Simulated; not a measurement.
The system is YbB6.

```xyz
7
Lattice="4.1444 0.0000 0.0000 0.0000 4.1444 0.0000 0.0000 0.0000 4.1444" Properties=species:S:1:pos:R:3 pbc="T T T"
Yb    0.0000    0.0000    0.0000
B     2.0722    2.0722    3.2865
B     2.0722    2.0722    0.8579
B     2.0722    3.2865    2.0722
B     3.2865    2.0722    2.0722
B     2.0722    0.8579    2.0722
B     0.8579    2.0722    2.0722
```

Alike in all runs: program unnamed; functional PBEsol; potentials or basis built-in PAW; cutoff 420 eV (not typed: the program's choice for these potentials); k mesh 6 × 6 × 6; occupations fermi-dirac, width 0.05 eV.

Starts and where they ended:

```csv
start,free energy over the lowest (meV/atom),net moment (μB),site or absolute moments (μB),gap
"collinear spin, ferromagnetic start of up to 0.2 μB; fixed moment 0.2",1.7,0.20,Yb +0.16; B +0.00,-
"collinear spin, ferromagnetic start of up to 1.5 μB; fixed moment 1.5",192.8,1.50,Yb +0.66; B +0.04,-
"collinear spin, ferromagnetic start of up to 0.5 μB; fixed moment 0.5",19.4,0.50,Yb +0.31; B +0.01,-
"collinear spin, ferromagnetic start of up to 1 μB; fixed moment 1",88.7,1.00,Yb +0.51; B +0.02,-
"collinear spin, ferromagnetic start of up to 2 μB; fixed moment 2",320.0,2.00,Yb +0.78; B +0.06,-
"collinear spin, ferromagnetic start of up to 0.8 μB; fixed moment 0.8",56.8,0.80,Yb +0.44; B +0.01,-
"collinear spin, program default start; fixed moment 0",0.0,0.00,-,-
"collinear spin, ferromagnetic start of up to 1.2 μB; fixed moment 1.2",125.7,1.20,Yb +0.57; B +0.03,-
```

All polarised runs hold their moment fixed, so the table maps the energy against it. A still lower state may exist.

Caveats: the cell is far from rest, so the order of the states can change on relaxing; spin-orbit coupling is left out, which moves the levels of the heavy elements; the total moment is fixed, so each spin has its own Fermi level; without U or exact exchange the f levels are misplaced, which can shift volumes; forces of over 1 eV/Å show positions far from the minimum, so gaps and moduli don't describe the material at rest.

Cost: 8 timed runs behind this (PBEsol single point; inputs of 7 atoms) took 2 to 4 s of wall time each (median 3.2 s), on 4 threads of Arm Neoverse V2. Launch command: `dft run input.yaml --threads 4 --pin off --max-ram 11264MiB --backend cpu --events-out ev --progress --plain --runs-dir out`. The hosts were shared, and the program was a development build.
